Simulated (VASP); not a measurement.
Crystal: NbRu.

```
Ru Nb
1.0
     3.00000    0.00000    0.00000
     0.00000    3.00000    0.00000
     0.00000    0.00000    3.38000
Ru Nb
1 1
Direct
  0.50000 0.50000 0.50000
  0.00000 0.00000 0.00000
```

```yaml
Program: VASP 6.6.1
Task: relaxation of cell and atoms
Functional: PBE
Potentials_or_basis: VASP PAW PBE potentials, release 64 (Ru_pv, Nb_sv)
Cutoff: 600 eV
k_mesh: 9 × 9 × 8
Occupations: fermi-dirac, width 0.05 eV
Spin: no spin polarisation
```

At the start: pressure 12.7 GPa; volume 15.21 Å³/atom.

Problem. How do energy, volume and symmetry change on relaxing?

Solution. Over 11 steps the energy falls by 30.2 meV/atom and the volume is 15.97 Å³/atom (+5.0 %); space group P4/mmm (No. 123, to 0.05 Å).

The path:
```csv
step,energy change (eV),largest force (eV/Å),pressure (GPa),volume (Å³)
1,0.0000,0.0000,12.67,30.42
2,0.2496,0.0000,-21.74,36.03
3,-0.0582,0.0000,-0.57,32.02
4,-0.0583,0.0000,-0.11,31.96
5,-0.0583,0.0000,0.11,31.92
6,-0.0600,0.0000,0.10,31.92
7,-0.0604,0.0000,0.10,31.92
8,-0.0604,0.0000,0.09,31.92
9,-0.0604,0.0000,0.09,31.92
10,-0.0604,0.0000,-0.19,31.96
11,-0.0604,0.0000,0.00,31.94
```

Final structure:
```yaml
crystal:
  lattice:
    - [3.06682, 0.00000, 0.00000]
    - [0.00000, 3.06682, 0.00000]
    - [0.00000, 0.00000, 3.39545]
  atoms:
    - { symbol: Ru, position: [0.50000, 0.50000, 0.50000] }
    - { symbol: Nb, position: [0.00000, 0.00000, 0.00000] }
```

Run time: the PBE cell relaxation behind this (2 atoms in its input) took 2.2 min on one MPI rank of AMD EPYC 9R45 (Zen 5). The command was `mpirun -np 1 vasp_std > vasp.out`. The host was shared, so the time is rough.
